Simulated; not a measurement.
**CuPt: the effect of functional**

CuPt:

```
Pt Cu
1.0
     1.38902    0.80195    4.32770
    -1.38902    0.80195    4.32770
     0.00000   -1.60390    4.32770
Pt Cu
1 1
Direct
  0.50000 0.50000 0.50000
  0.00000 0.00000 0.00000
```

The cell comes from a database or a generator and needn't be the stable form of this composition.

The cell isn't the ideal one: volume scaled by 1.06.

Alike in all runs:

```yaml
Program: an electronic-structure code
Task: single point
Potentials_or_basis: all-electron LAPW, scalar-relativistic
Cutoff: 275 eV (chosen from the basis error)
Basis_error_allowed: 0.001 eV/atom
k_mesh: 11 × 11 × 11
Occupations: fermi-dirac, width 0.05 eV
Spin: no spin polarisation
```

```tsv
functional	pressure (GPa)
LDA	-19.4
PBEsol	-14.3
r2SCAN	?
```

Q: What does the run with functional r2SCAN give?

A: Pressure -11.2 GPa.

Wall time of the runs with 2 atoms in the input: r2SCAN single point, 64 s; LDA single point, 66 s; PBEsol single point, 72 s. They ran on one thread of Intel Xeon at 2.7 GHz. Each time covers all that its run computed. The hosts were shared, and the program was a development build.
